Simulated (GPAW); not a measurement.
# TmBi (Fm-3m) in GPAW: convergence with smearing width (eV)

Aim: find how far smearing width (eV) must go before the results for TmBi settle, at PBE. This setting moves, with any that are tied to it; all else stays.

Everything below comes from runs of GPAW 26.7.0. Logs are shortened: lines on timing, memory, paths and dates and some standing lists are left out, and cuts for length are marked. The log counts tension as positive stress, the text compression.

## 1. The structure

Symmetry: Fm-3m, No. 225, cubic system. The conventional cell has a = 6.240 Å, b = 6.240 Å, c = 6.240 Å, α = 90.00°, β = 90.00°, γ = 90.00°. Bi (site symmetry m-3m) has 6 Tm at 3.12 Å as nearest neighbours. Tm (site symmetry m-3m) has 6 Bi at 3.12 Å as nearest neighbours.

The cell comes from a database or a generator and needn't be the stable form of this composition.

## 2. With smearing width (eV) 0.5

run.py

```python
from ase import Atoms
from ase.dft.bandgap import bandgap
from ase.io import write
from ase.units import GPa
from gpaw import GPAW, PW

atoms = Atoms(['Bi', 'Tm'],
              cell=[[0.0, 3.1200419757, 3.1200419757],
                    [3.1200419757, 0.0, 3.1200419757],
                    [3.1200419757, 3.1200419757, 0.0]],
              scaled_positions=[[0.0, 0.0, 0.0],
                                [0.5, 0.5, 0.5]],
              pbc=True)
atoms.set_initial_magnetic_moments([0.0, 2.0])

calc = GPAW(mode=PW(800),
            xc='PBE',
            kpts={'size': (6, 6, 6), 'gamma': True},
            occupations={'name': 'methfessel-paxton', 'width': 0.5},
            nbands=34,
            convergence={'density': 1e-05, 'energy': 1e-05},
            maxiter=100,
            txt='gpaw.txt')
atoms.calc = calc
energy = atoms.get_potential_energy()
forces = atoms.get_forces()
stress = atoms.get_stress()
calc.write('gs.gpw')
write('result.traj', atoms)
print(f'Energy: {energy:.6f} eV')
print('Forces (eV/A):')
print(forces.round(4))
print('Stress (GPa):', (stress / GPa).round(3))
print('Moments:', calc.get_magnetic_moments().round(3))
print('Fermi level:', round(calc.get_fermi_level(), 4), 'eV')
print(f'Gap: {bandgap(calc)[0]:.4f} eV, direct: {bandgap(calc, direct=True)[0]:.4f} eV')
```

Potentials or basis: GPAW PAW data sets (gpaw-data 1.2.1), pw.

The run is started by

```
> OMP_NUM_THREADS=1 python run.py
```

gpaw.txt:

```text
__  _  _
 | _ |_)|_||  |
 |__||  | ||/\| - 26.7.0

Input parameters:
  mode=PW(ecut=800.0),
  convergence={'density': 1e-05, 'energy': 1e-05},
  kpts=MonkhorstPack(size=(6, 6, 6), gamma=True),
  maxiter=100,
  nbands=34,
  occupations=Occupations(name='methfessel-paxton', width=0.5),
  xc=XC(name='PBE')

Diagonalizing LCAO Hamiltonian
Converting LCAO to pw mode

                Tm

       Bi

Atoms  # Å, Bohr magnetons
|   | symbol |        x |        y |        z |    initial magnetic moments |
|---|--------|----------|----------|----------|-----------------------------|
| 0 |     Bi | 0.000000 | 0.000000 | 0.000000 | ( 0.0000,  0.0000,  0.0000) |
| 1 |     Tm | 3.120042 | 3.120042 | 3.120042 | ( 0.0000,  0.0000,  2.0000) |

Unit cell  # Å
| periodic |        x |        y |        z |  lengths |    angles |
|----------|----------|----------|----------|----------|-----------|
|      yes | 0.000000 | 3.120042 | 3.120042 | 4.412406 | 60.000000 |
|      yes | 3.120042 | 0.000000 | 3.120042 | 4.412406 | 60.000000 |
|      yes | 3.120042 | 3.120042 | 0.000000 | 4.412406 | 60.000000 |

Number of symmetries: 48
Symmetry operations  # r_c * U_cc + t_c -> r_c
|    | kind |            matrix            |
|----|------|------------------------------|
|  0 |  σ   |  1, 0, 0,  1, 0,-1,  1,-1, 0 |
|  1 |  C2  |  1, 0, 0,  1,-1, 0,  1, 0,-1 |
|  2 |  E   |  1, 0, 0,  0, 1, 0,  0, 0, 1 |
|  3 |  σ   |  1, 0, 0,  0, 0, 1,  0, 1, 0 |
|  4 |  C4  |  1, 0,-1,  1, 0, 0,  1,-1, 0 |
|  5 |  S6  |  1, 0,-1,  1,-1, 0,  1, 0, 0 |
|  6 |  σ   |  1, 0,-1,  0, 1,-1,  0, 0,-1 |
|  7 |  C3  |  1, 0,-1,  0, 0,-1,  0, 1,-1 |
|  8 |  S6  |  1,-1, 0,  1, 0, 0,  1, 0,-1 |
|  9 |  C4  |  1,-1, 0,  1, 0,-1,  1, 0, 0 |
| 10 |  C3  |  1,-1, 0,  0,-1, 1,  0,-1, 0 |
| 11 |  σ   |  1,-1, 0,  0,-1, 0,  0,-1, 1 |
| 12 |  σ   |  0, 1, 0,  1, 0, 0,  0, 0, 1 |
| 13 |  C4  |  0, 1, 0,  0, 1,-1, -1, 1, 0 |
| 14 |  C3  |  0, 1, 0,  0, 0, 1,  1, 0, 0 |
| 15 |  S6  |  0, 1, 0, -1, 1, 0,  0, 1,-1 |
| 16 |  C2  |  0, 1,-1,  1, 0,-1,  0, 0,-1 |
| 17 |  σ   |  0, 1,-1,  0, 1, 0, -1, 1, 0 |
| 18 |  S4  |  0, 1,-1,  0, 0,-1,  1, 0,-1 |
| 19 |  C4  |  0, 1,-1, -1, 1, 0,  0, 1, 0 |
| 20 |  C3  |  0, 0, 1,  1, 0, 0,  0, 1, 0 |
| 21 |  σ   |  0, 0, 1,  0, 1, 0,  1, 0, 0 |
| 22 |  S6  |  0, 0, 1,  0,-1, 1, -1, 0, 1 |
| 23 |  C4  |  0, 0, 1, -1, 0, 1,  0,-1, 1 |
| 24 |  S4  |  0, 0,-1,  1, 0,-1,  0, 1,-1 |
| 25 |  C3  |  0, 0,-1,  0, 1,-1,  1, 0,-1 |
| 26 |  C2  |  0, 0,-1,  0,-1, 0, -1, 0, 0 |
| 27 |  S6  |  0, 0,-1, -1, 0, 0,  0,-1, 0 |
| 28 |  S4  |  0,-1, 1,  1,-1, 0,  0,-1, 0 |
| 29 |  C4  |  0,-1, 1,  0, 0, 1, -1, 0, 1 |
| 30 |  C2  |  0,-1, 1,  0,-1, 0,  1,-1, 0 |
| 31 |  σ   |  0,-1, 1, -1, 0, 1,  0, 0, 1 |
| 32 |  C3  |  0,-1, 0,  1,-1, 0,  0,-1, 1 |
| 33 |  S6  |  0,-1, 0,  0, 0,-1, -1, 0, 0 |
| 34 |  S4  |  0,-1, 0,  0,-1, 1,  1,-1, 0 |
| 35 |  C2  |  0,-1, 0, -1, 0, 0,  0, 0,-1 |
| 36 |  C2  | -1, 1, 0,  0, 1, 0,  0, 1,-1 |
| 37 |  S6  | -1, 1, 0,  0, 1,-1,  0, 1, 0 |
| 38 |  S4  | -1, 1, 0, -1, 0, 1, -1, 0, 0 |
| 39 |  C3  | -1, 1, 0, -1, 0, 0, -1, 0, 1 |
| 40 |  S6  | -1, 0, 1,  0, 0, 1,  0,-1, 1 |
| 41 |  C2  | -1, 0, 1,  0,-1, 1,  0, 0, 1 |
| 42 |  C3  | -1, 0, 1, -1, 1, 0, -1, 0, 0 |
| 43 |  S4  | -1, 0, 1, -1, 0, 0, -1, 1, 0 |
| 44 |  C2  | -1, 0, 0,  0, 0,-1,  0,-1, 0 |
[... 101 lines left out ...]
    Using partial waves for Tm as LCAO basis

Reference energy: -954036.577600  # eV

eigensolver:
  PPCG
  Converge bands: occupied
  niter=2

density mixing:
  MSR1-Mixer
  Pratt-step length: 0.05
  Maximum mixing coefficient: 0.75
  Old densities: 10
  SVD Regularization: 0.005
  Good broyden scale: 1.0
  Trust region scale: 1.0
  Backstep threshold: 4.0
  History deletion threshold: 6.0
  Fourier metric: weight=20.0, sigma=0.015

occupation numbers:
  Methfessel-Paxton:
    width: 0.5000  # eV
    order: 0

poisson solver:
  ecut: 6400.0  # eV

xc functional:
  name: PBE with 2 nearest neighbor stencil

convergence criteria:
- Maximum integral of absolute [dens]ity change: 1e-05 electrons / valence electron
- Maximum [total energy] change in last 3 cyles: 1e-05 eV / valence electron
- Maximum integral of absolute [eigenst]ate change: 4e-08 eV^2 / valence electron
maximum number of iterations: 100

SCF iterations
|iter     | |      energy | eigst |  dens |  magmom |
|---------|-|-------------|-------|-------|---------|
|iter:   1| |  -18.984604 | +0.23 |       |  +1.8283|
|iter:   2| |  -13.620442 | -1.55 | -0.83 |  +1.7483|
|iter:   3| | -104.505591 | +0.12 | -0.88 |  +0.8031|
|iter:   4| |  -10.954975 | +0.26 | -0.19 |  +1.0080|
|iter:   5| |   -7.889173 | -1.14 | -0.81 |  +1.2588|
|iter:   6| |   -7.970742 | -2.24 | -1.29 |  +1.3172|
|iter:   7| |   -8.079846 | -1.98 | -1.45 |  +1.1395|
|iter:   8| |   -7.838634 | -2.27 | -1.28 |  +1.2113|
|iter:   9| |   -7.849995 | -3.95 | -2.02 |  +1.2234|
|iter:  10| |   -7.840054 | -4.07 | -2.02 |  +1.2234|
|iter:  11| |   -7.850985 | -4.16 | -2.03 |  +1.2451|
|iter:  12| |   -7.845477 | -3.71 | -2.15 |  +1.2719|
|iter:  13| |   -7.846837 | -4.01 | -2.00 |  +1.3338|
|iter:  14| |   -7.846913 | -4.33 | -2.45 |  +1.3880|
|iter:  15| |   -7.848675 | -4.68 | -2.38 |  +1.4236|
|iter:  16| |   -7.848454 | -6.49 | -3.31 |  +1.4224|
|iter:  17| |   -7.848437c| -7.52c| -3.96 |  +1.4233|
|iter:  18| |   -7.848414c| -8.30c| -4.26 |  +1.4235|
|iter:  19| |   -7.848413c| -8.59c| -4.97 |  +1.4236|
|iter:  20| |   -7.848412c| -8.50c| -5.25c|  +1.4236|

Converged in 20 steps
Energy contributions relative to reference atoms: (reference = -954036.577600)

Energy contributions:
  Kinetic:         -31.348425
  Coulomb:          29.995679
  Zero:             -0.795634
  External:          0.000000
  Xc:               -5.311125
  Entropy:          -0.777814
  Spinorbit:         0.000000
  ----------------------------
  Free energy:      -8.237319
  Extrapolated:     -7.848412

dipole moment: (-24.241568, -24.241568, -24.241568)  # |e|*Ang

Total magnetic moment: (0.000000, 0.000000, 1.423648)

Local magnetic moments
|        x |        y |        z |
|----------|----------|----------|
| 0.000000 | 0.000000 | 0.005134 |  # Bi   0
| 0.000000 | 0.000000 | 1.389850 |  # Tm   1

Fermi level: 7.130
Eigenvalues  # (at kpt = [0.000, 0.000, 0.000])
| band index |      eig [eV] | occ [0-1] |      eig [eV] | occ [0-1] |
|------------|---------------|-----------|---------------|-----------|
|          0 |       -43.123 |     1.000 |       -42.523 |     1.000 |
|        ... |               |           |               |           |
|          9 |        -3.712 |     1.000 |        -3.695 |     1.000 |
|         10 |         5.604 |     1.000 |         6.601 |     0.933 |
|         11 |         5.604 |     1.000 |         6.601 |     0.933 |
|         12 |         5.604 |     1.000 |         6.601 |     0.933 |
|         13 |         5.718 |     1.000 |         6.775 |     0.842 |
|         14 |         5.748 |     1.000 |         6.833 |     0.800 |
[... 8 lines left out ...]
|         23 |        10.142 |     0.000 |        10.188 |     0.000 |
|         24 |        10.489 |     0.000 |        10.599 |     0.000 |
|        ... |               |           |               |           |
|         33 |        23.512 |     0.000 |        23.597 |     0.000 |

No gap
No difference between direct/indirect transitions

Forces  # eV/Ang
|       x |       y |       z |
|---------|---------|---------|
| 0.00000 | 0.00000 | 0.00000 |  # Bi   0
| 0.00000 | 0.00000 | 0.00000 |  # Tm   1

Stress tensor  # eV/Ang^3
|         x |         y |         z |
|-----------|-----------|-----------|
| -0.025481 |  0.000000 |  0.000000 |
|  0.000000 | -0.025481 |  0.000000 |
|  0.000000 |  0.000000 | -0.025481 |

# Writing to gs.gpw (mode='')
```

stdout:

```text
Energy: -7.848412 eV
Forces (eV/A):
[[0. 0. 0.]
 [0. 0. 0.]]
Stress (GPa): [-4.082 -4.082 -4.082  0.     0.     0.   ]
Moments: [0.005 1.39 ]
Fermi level: 7.1304 eV
Gap: 0.0000 eV, direct: 0.0000 eV
```

Wall time 2.1 min (1 thread of Arm Neoverse V2, shared host); peak memory 0.28 GiB.

Results:

* Free energy: -8.2373 eV
* Pressure: 4.1 GPa
* Band gap on the k mesh: none (metal or under the smearing width)
* Net moment: 1.42 μB per cell
* Site moments: Bi +0.01; Tm +1.39 μB

## 3. With smearing width (eV) 0.3

run.py: that of step 2 with these lines changed.

```diff
@@ -18,3 +18,3 @@
             kpts={'size': (6, 6, 6), 'gamma': True},
-            occupations={'name': 'methfessel-paxton', 'width': 0.5},
+            occupations={'name': 'methfessel-paxton', 'width': 0.3},
             nbands=34,
```

Potentials or basis: GPAW PAW data sets (gpaw-data 1.2.1), pw.

The run is started by

```
> OMP_NUM_THREADS=1 python run.py
```

Wall time 2.2 min (1 thread of Arm Neoverse V2, shared host); peak memory 0.28 GiB.

Results:

```yaml
Free_energy: -7.9430 eV
Pressure: 3.9 GPa
Band_gap_on_the_k_mesh: none (metal or under the smearing width)
Net_moment: 1.45 μB per cell
Site_moments: Bi +0.02; Tm +1.39 μB
```

## 4. With smearing width (eV) 0.2

run.py: that of step 3 with these lines changed.

```diff
@@ -18,3 +18,3 @@
             kpts={'size': (6, 6, 6), 'gamma': True},
-            occupations={'name': 'methfessel-paxton', 'width': 0.3},
+            occupations={'name': 'methfessel-paxton', 'width': 0.2},
             nbands=34,
```

The run is started by

```
> OMP_NUM_THREADS=1 python run.py
```

It took 2.1 min on 1 thread of Arm Neoverse V2, shared host; peak memory 0.28 GiB.

The run converged. Its results:

```
Free energy            : -7.8116 eV
Pressure               : 3.8 GPa
Band gap on the k mesh : none (metal or under the smearing width)
Net moment             : 1.47 μB per cell
Site moments           : Bi +0.02; Tm +1.38 μB
```

## 5. With smearing width (eV) 0.15

run.py: that of step 4 with these lines changed.

```diff
@@ -18,3 +18,3 @@
             kpts={'size': (6, 6, 6), 'gamma': True},
-            occupations={'name': 'methfessel-paxton', 'width': 0.2},
+            occupations={'name': 'methfessel-paxton', 'width': 0.15},
             nbands=34,
```

The run is started by

```
> OMP_NUM_THREADS=1 python run.py
```

It took 2.1 min on 1 thread of Arm Neoverse V2, shared host; peak memory 0.28 GiB.

Results (log left out):

| Property | Result |
| --- | --- |
| Free energy | -7.7519 eV |
| Pressure | 3.7 GPa |
| Band gap on the k mesh | none (metal or under the smearing width) |
| Net moment | 1.48 μB per cell |
| Site moments | Bi +0.03; Tm +1.38 μB |

## 6. With smearing width (eV) 0.1

run.py: that of step 5 with these lines changed.

```diff
@@ -18,3 +18,3 @@
             kpts={'size': (6, 6, 6), 'gamma': True},
-            occupations={'name': 'methfessel-paxton', 'width': 0.15},
+            occupations={'name': 'methfessel-paxton', 'width': 0.1},
             nbands=34,
```

Potentials or basis: GPAW PAW data sets (gpaw-data 1.2.1), pw.

The run is started by

```
> OMP_NUM_THREADS=1 python run.py
```

It took 2.2 min on 1 thread of Arm Neoverse V2, shared host; peak memory 0.28 GiB.

The run converged. Its results:

- Free energy: -7.6987 eV
- Pressure: 3.6 GPa
- Band gap on the k mesh: none (metal or under the smearing width)
- Net moment: 1.48 μB per cell
- Site moments: Bi +0.03; Tm +1.37 μB

## 7. With smearing width (eV) 0.05

run.py: that of step 6 with these lines changed.

```diff
@@ -18,3 +18,3 @@
             kpts={'size': (6, 6, 6), 'gamma': True},
-            occupations={'name': 'methfessel-paxton', 'width': 0.1},
+            occupations={'name': 'methfessel-paxton', 'width': 0.05},
             nbands=34,
```

The run is started by

```
> OMP_NUM_THREADS=1 python run.py
```

It took 2.5 min on 1 thread of Arm Neoverse V2, shared host; peak memory 0.28 GiB.

It converged, with:

```
Free energy            : -7.6574 eV
Pressure               : 3.5 GPa
Band gap on the k mesh : none (metal or under the smearing width)
Net moment             : 1.49 μB per cell
Site moments           : Bi +0.03; Tm +1.37 μB
```

## 8. With smearing width (eV) 0.025

run.py: that of step 7 with these lines changed.

```diff
@@ -18,3 +18,3 @@
             kpts={'size': (6, 6, 6), 'gamma': True},
-            occupations={'name': 'methfessel-paxton', 'width': 0.05},
+            occupations={'name': 'methfessel-paxton', 'width': 0.025},
             nbands=34,
```

The run is started by

```
> OMP_NUM_THREADS=1 python run.py
```

Wall time 2.7 min (1 thread of Arm Neoverse V2, shared host); peak memory 0.28 GiB.

It converged, with:

| Item | Value |
| --- | --- |
| Free energy | -7.6455 eV |
| Pressure | 3.5 GPa |
| Band gap on the k mesh | none (metal or under the smearing width) |
| Net moment | 1.50 μB per cell |
| Site moments | Bi +0.04; Tm +1.37 μB |

## 9. With smearing width (eV) 0.01

run.py: that of step 8 with these lines changed.

```diff
@@ -18,3 +18,3 @@
             kpts={'size': (6, 6, 6), 'gamma': True},
-            occupations={'name': 'methfessel-paxton', 'width': 0.025},
+            occupations={'name': 'methfessel-paxton', 'width': 0.01},
             nbands=34,
```

Potentials or basis: GPAW PAW data sets (gpaw-data 1.2.1), pw.

The run is started by

```
> OMP_NUM_THREADS=1 python run.py
```

Wall time 2.6 min (1 thread of Arm Neoverse V2, shared host); peak memory 0.28 GiB.

It converged, with:

```
Free energy            : -7.6425 eV
Pressure               : 3.5 GPa
Band gap on the k mesh : none (metal or under the smearing width)
Net moment             : 1.53 μB per cell
Site moments           : Bi +0.04; Tm +1.38 μB
```

## 10. Summary

```
smearing width (eV)  energy less the tightest run, at zero smearing (meV/atom)  pressure (GPa)  largest site moment (μB)  SCF cycles  CPU time (s)  peak memory (GiB)
                0.5                                                    -103.23            4.08                      1.39          20           130               0.28
                0.3                                                     -47.24            3.87                      1.39          21           130               0.28
                0.2                                                     -22.75            3.76                      1.38          20           130               0.28
               0.15                                                     -12.33            3.70                      1.38          20           130               0.28
                0.1                                                      -4.00            3.63                      1.37          21           130               0.28
               0.05                                                       0.07            3.53                      1.37          23           150               0.28
              0.025                                                       0.15            3.49                      1.37          25           160               0.28
               0.01                                                       0.00            3.48                      1.38          25           160               0.28
```

Against the tightest run, the energy stays within 1 meV/atom from 0.05 on; the pressure stays within 0.1 GPa from 0.05 on; the largest site moment stays within 0.02 μB from 0.5 on. Narrower smearing needs a denser k mesh, so at a fixed mesh the narrowest width isn't the most accurate. The tightest run that finished is the yardstick and may itself not be fully converged.

Caveats: one-centre terms of the f shell are cut off; the magnetic or orbital state may not be the lowest; spin-orbit coupling is left out, which moves the levels of the heavy elements; without U or exact exchange the f levels are misplaced, which can close gaps and shift moments and volumes.
